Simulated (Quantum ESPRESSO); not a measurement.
# MnSe under changes of volume

One of the cells (24.642 Å³/atom); the others are scaled copies at fixed shape and fractional positions:

```xyz
2
Lattice="0.0000 2.9100 2.9100 2.9100 0.0000 2.9100 2.9100 2.9100 0.0000" Properties=species:S:1:pos:R:3 pbc="T T T"
Se    4.3650    4.3650    4.3650
Mn    0.0000    0.0000    0.0000
```

- Program: Quantum ESPRESSO 7.5
- Functional: rev-vdW-DF2
- Potentials or basis: PseudoDojo 0.4.1 SR PBE standard
- Cutoff: 1306 eV
- Density cutoff: 5225 eV
- k mesh: 4 × 4 × 4
- Occupations: fermi-dirac, width 0.05 eV
- Spin: collinear spin, ferromagnetic start
- Starting moments: [0.0, 4.0] μB

```tsv
volume (Å³/atom)	energy over the lowest point (meV/atom)	pressure (GPa)	moment (μB per cell)
23.164	?	?	?
23.656	17.09	2.8	4.76
24.149	8.76	2.2	4.85
24.642	2.51	1.3	4.89
25.135	0.00	0.2	4.90
25.628	1.02	-0.8	4.91
26.121	4.93	-1.6	4.93
```

Question: What does the run at 23.164 Å³/atom give?

Answer: Energy over the lowest point 27.62 meV/atom; pressure 3.7 GPa; moment 4.68 μB per cell.

Worked out: A Birch-Murnaghan fit of order 3 (a polynomial in V^(-2/3)) to the other rows has its minimum at 25.28 Å³/atom with B0 = V·E''(V) = 57 GPa (rough, since the energies scatter). It gives 28.28 meV/atom at 23.164 Å³/atom, against the run's 27.62, and -dE/dV = 4.0 GPa, against 3.7. A parabola through the other rows of the moment, of slope 0.179 μB per Å³/atom there, extrapolates to 4.69 μB, against the run's 4.68.

Energies are extrapolated to zero smearing.

Caveats: all runs use coarse meshes; the potentials were made for another functional, which shifts forces and pressure; a cell with one magnetic atom can't hold antiferromagnetic order, which such compounds often take.

Cost: 7 timed runs behind this (rev-vdW-DF2 single point; inputs of 2 atoms) needed 1.8 to 1.9 min of wall time each (median 1.9 min), on one thread of Arm Neoverse V1. Launch command: `OMP_NUM_THREADS=1 pw.x -in pw.in > pw.out`. The hosts were shared with other jobs.
